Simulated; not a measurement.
Runs of the program on SnSe. Symmetry: Fm-3m, No. 225, cubic system. Conventional cell: a = 6.020 Å, b = 6.020 Å, c = 6.020 Å, α = 90.00°, β = 90.00°, γ = 90.00°. Around Sn (site symmetry m-3m) lie 6 Se at 3.01 Å. Se (site symmetry m-3m) has 6 Sn at 3.01 Å as nearest neighbours. Measurements of this composition are mostly on another form, of space group No. 62.

| task | level | potentials or basis | spin | cell | k mesh | cutoff (eV) | smearing | gap on the mesh (eV) | pressure (GPa) | relaxed volume (Å³/atom) |
| --- | --- | --- | --- | --- | --- | --- | --- | --- | --- | --- |
| single point | PBE | all-electron LAPW, scalar-relativistic | off | as given | 8 × 8 × 8 | 190 | gaussian 0.023 eV | 0.58 | 0.9 | - |
| band structure | r2SCAN | all-electron LAPW, scalar-relativistic | off | as given | 8 × 8 × 8 | 190 | fermi-dirac 0.05 eV | - | -0.1 | - |
| relaxation of cell and atoms | BLYP+D3(BJ) | all-electron LAPW, scalar-relativistic | off | relaxed | 8 × 8 × 8 | - | fermi-dirac 0.05 eV | - | 0.0 | 27.20 |
| band structure | PBEsol | all-electron LAPW, relativistic spinors | SOC, no magnetisation | as given | 6 × 6 × 6 | 190 | fermi-dirac 0.05 eV | - | -2.3 | - |
| single point | PBE | all-electron LAPW, scalar-relativistic | off | as given | 8 × 8 × 8 | 190 | gaussian 0.011 eV | 0.58 | 0.9 | - |
| relaxation of cell and atoms | revPBE | all-electron LAPW, scalar-relativistic | off | relaxed | 8 × 8 × 8 | - | fermi-dirac 0.05 eV | - | 0.0 | (a) |

Alike in all rows: basis error allowed 0.001 eV/atom.

Question: Fill in the values left out.

Answer: (a) 28.49.

Caveats: spin-orbit coupling is left out, which moves the levels of the heavy elements (some runs).

A k mesh can miss the band edges, and rows without SOC leave out spin-orbit coupling on Se, Sn.

Wall times with 2 atoms in the input: r2SCAN band structure, 5.4 s; PBE single point (2 runs), 5.3 to 5.4 s each; BLYP+D3(BJ) cell relaxation, 14 s; revPBE cell relaxation, 15 s; PBEsol band structure with spin-orbit coupling, 55 s. They ran on one thread of AMD EPYC 9R45 (Zen 5) or Arm Neoverse V2. Launch command: `dft run input.yaml --threads 1 --pin off --max-ram 3072MiB --backend cpu --events-out ev --progress --plain --runs-dir out`. The times give a sense of scale, and aren't a controlled comparison. The hosts were shared, so the times are rough. The program was a development build.
